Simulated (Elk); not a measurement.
Mn L2,3-edge absorption of MnPd

```xyz
2
Lattice="3.1101 0.0000 0.0000 0.0000 3.1101 0.0000 0.0000 0.0000 3.1101" Properties=species:S:1:pos:R:3 pbc="T T T"
Mn    0.0000    0.0000    0.0000
Pd    1.5551    1.5551    1.5551
```

Atom numbers follow the list: Mn1, Pd2.

The cell is the one relaxed in the Materials Project (mp-1902), not relaxed further here; entries there can be hypothetical.

Runs of this kind can end on a higher state of the open shell or of the magnetic order, so this needn't be the ground state of the method.

Level of theory: DFT, PBE, all-electron APW+lo, Dirac cores, scalar-relativistic bands with second-variational spin-orbit coupling (Elk 11.2.3 with local patches).

The runs use a Γ-centred 9×9×9 k mesh, Fermi–Dirac smearing of 0.272 eV, R·Kmax = 8 on the mean sphere radius, lmax = 10, spin-polarised from start moments Mn1 up, magnetisation along z, ending with a spin moment of 4.30 μB in the cell; no run of a second program bears this one out, and levels, gaps and moments can depend on Elk's basis and start; second-variational spin–orbit splittings of p shells run somewhat low.

The Mn 2p shell is put among the bands by a local orbital, and Im ε is summed over dipole transitions between independent particles: no core hole and no many-body shifts, Lorentzian width 0.27 eV, then smoothed by a Gaussian of σ = 0.45 eV. The mean is that of the xx, yy and zz components. Energies count from the threshold (the core level to the lowest empty state), 619 eV on the Kohn–Sham scale; measured edges lie higher. Transitions from the deeper spin–orbit partner start 10.8 eV higher, and overlap the range shown. Heights depend on the basis, and the smearing of the occupations adds weight just under the threshold. Peak positions grow less certain, by 1 to 2 eV, past some 12 eV over an onset, and fine ripples come from the finite k mesh.

Intensity scaled to 100 at the maximum of the mean:

| E − threshold (eV) | mean |
| --- | --- |
| -1.5 | 3 |
| -0.7 | 8 |
| 0.1 | 24 |
| 0.9 | 63 |
| 1.7 | 97 |
| 2.5 | 90 |
| 3.3 | 55 |
| 4.0 | 30 |
| 4.8 | 18 |
| 5.6 | 12 |
| 6.4 | 10 |
| 7.2 | 13 |
| 8.0 | 16 |
| 8.7 | 15 |
| 9.5 | 14 |
| 10.3 | 17 |
| 11.1 | 27 |
| 11.9 | 45 |
| 12.7 | 50 |
| 13.5 | 40 |
| 14.2 | 26 |
| 15.0 | 21 |
| 15.8 | 18 |
| 16.6 | 15 |
| 17.4 | 14 |

(1) List the distinct peaks of the mean spectrum (prominence of 5 units or more within this range), on the full energy grid.

Answers

(1) 2.0 eV (100), 12.5 eV (51).

Run time: the Elk run behind this (2 atoms in its input) took 13 min (wall time) on one thread (processor not recorded).
